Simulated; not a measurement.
**MgH2O2: relaxation for response runs**

This session takes MgH2O2 and sets out to relax the cell and tighten the relaxation for response calculations.

Program: an electronic-structure code. Level of theory: DFT LDA, scalar-relativistic, plane waves, PAW. These are calculated values, not measurements.

## Step 1: The structure to begin with

Symmetry: P-3m1, No. 164, trigonal system. Conventional cell: a = 3.150 Å, b = 3.150 Å, c = 4.770 Å, α = 90.00°, β = 90.00°, γ = 120.00°. Mg (site symmetry -3m) has 6 O at 2.10 Å as nearest neighbours. Around H (site symmetry 3m) lie 1 O at 0.92 Å. O (site symmetry 3m) is surrounded by 1 H at 0.92 Å.

As a file:

```
Mg H O
1.0
     3.14979    0.00000    0.00000
    -1.57490    2.72780    0.00000
     0.00000    0.00000    4.77020
Mg H O
1 2 2
Cartesian
  0.0000 0.0000 0.0000
  0.0000 1.8185 1.9701
  1.5749 0.9093 2.8001
  0.0000 1.8185 1.0509
  1.5749 0.9093 3.7193
```

Source of the structure: the Crystallography Open Database.

(A quick probe on a coarse mesh, which set the mesh and smearing, is not shown.)

## Step 3: Coarse relaxation

input.yaml reads:

```yaml
crystal:
  lattice:
    - [3.1497920482, 0.0, 0.0]
    - [-1.5748960241, 2.7277999304, 0.0]
    - [0.0, 0.0, 4.7702]
  atoms:
    - { symbol: Mg, position: [0.0, 0.0, 0.0] }
    - { symbol: H, position: [0.3333333333, 0.6666666667, 0.413] }
    - { symbol: H, position: [0.6666666667, 0.3333333333, 0.587] }
    - { symbol: O, position: [0.3333333333, 0.6666666667, 0.2203] }
    - { symbol: O, position: [0.6666666667, 0.3333333333, 0.7797] }
basis:
  ecutwfc: 420
kpoints:
  mp_grid: { grid: [9, 9, 4] }
hamiltonian:
  xc: lda
scf:
  occupations: { method: gaussian, width: 0.1 }
output:
  forces: true
  stress: true
  eigenvalues: true
relax:
  adjacent_minimum: "off"
  f_tol: 0.05
  max_steps: 80
  cell: { stress_tol: 0.5 }
```

Command:

```console
> dft run input.yaml --threads 1 --pin off --max-ram 1228MiB --backend cpu --events-out ev --progress --plain --runs-dir out
```

The session goes on with these runs: full relaxation; tight relaxation for the response runs.

**Question.** What will these runs give? Wanted: relaxed cell; volume; formation energy.

**Answer**, as computed:

| quantity | value |
| --- | --- |
| relaxed cell | a = 3.099 Å, b = 3.099 Å, c = 4.441 Å, α = 90.00°, β = 90.00°, γ = 120.00° |
| space group (0.01 Å) | P-3m1 (No. 164) |
| volume | 7.39 Å³/atom |
| formation energy (elements from runs with the same settings, not shown) | -2.02 eV/atom |

**Reading.** The cell shrank by 9.9 % in volume on relaxing. The shape changed too: the edges of the input's cell moved by -1.6, -1.6, -6.9 %. Against the measured lattice constant a of MgH2O2, 3.147 Å (299.15 K; a printed reference work (data compilation)), the calculated 3.099 Å is off by -1.5 %. Against the measured lattice constant c of MgH2O2, 4.769 Å (299.15 K; a printed reference work (data compilation)), the calculated 4.441 Å is off by -6.9 %. That is the cell relaxed with LDA, without thermal expansion or zero-point motion. The cell is at rest to the tight thresholds. No response run is part of this session.

**Sources of the measured values.**

A printed reference work (data compilation) reports, for a bulk crystal of MgH2O2 at 299.15 K: lattice constant a 3.147 Å; lattice constant c 4.769 Å.

Wall time of the runs with 5 atoms in the input: LDA single point, 2 s; LDA cell relaxation (3 runs), 16 to 49 s each. They ran on one thread of Arm Neoverse N1. Each time covers all that its run computed. The hosts were shared, so the times are rough. The program was a development build.
